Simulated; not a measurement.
Guessed and relaxed cells of SiP2

The cell of SiP2 is invented: random cell by space group and Wyckoff sites (R-3m, No. 166). Lengths were set from tabulated atomic sizes, so they are only a guess.

start:

Space group R-3m:H (No. 166). a = 5.843 Å, b = 5.843 Å, c = 13.183 Å, α = 90.00°, β = 90.00°, γ = 120.00°
```tsv
atom	site	symmetry	x	y	z
Si	6c	3m	0.3333	0.6667	0.2350
P	9d	.2/m	0.1667	0.3333	0.8333
P	3a	-3m	0.0000	0.0000	0.0000
```

The calculation used DFT PBE, scalar-relativistic, plane waves, PAW. Cutoff 420 eV, Gaussian smearing, Γ-centred meshes. Cell and atoms relax first on a coarse mesh and then on a finer one. In between, the cell is made exact in the group found at 0.06 Å. In metals the finer mesh still leaves noise of several meV/atom or more. The steps can't lower the symmetry of their start. No spin polarisation.

end:

Space group R-3m:H (No. 166). a = 6.440 Å, b = 6.440 Å, c = 8.360 Å, α = 90.00°, β = 90.00°, γ = 120.00°
```
atom  site  symmetry       x       y       z
  Si    6c        3m  0.3333  0.6667  0.3116
   P    9d      .2/m  0.1667  0.3333  0.8333
   P    3a       -3m  0.0000  0.0000  0.0000
```

The symmetry stays R-3m (No. 166). The volume per atom shrinks by 22.9 %, from 21.7 to 16.7 Å³. The shortest distance goes from 1.80 Å (Si–Si) to 2.32 Å (P–P). The ratio c/a of the conventional cell changes by a factor of 0.58. The energy falls by about 0.98 eV/atom (the start's value is from the coarse mesh).

```yaml
Volume_per_atom: 16.68 Å³
Density: 2.99 g/cm³
Energy_over_the_elements: +0.51 eV/atom
Gap_on_the_12×12×12_mesh_of_the_6-atom_cell: 0 eV (a metal)
```

Energies over the elements count from the elements' standard structures at the same level, with no fitted energy shifts. The references include black phosphorus. A positive value: parting into the elements would lower its energy.

The last run used Gaussian smearing of 0.10 eV. The reference form of P is held partly by dispersion forces, which this level lacks. A structure relaxed within its symmetry needn't be a true minimum. In all, the 3 runs took 95 s on 1 thread of Intel(R) Xeon(R) 6975P-C (Granite Rapids), with other jobs on the host. Another cell of SiP2 relaxed alike, in Pa-3 (a cell as deposited in COD), lies 0.66 eV/atom lower, so this cell isn't the stable form at this level.
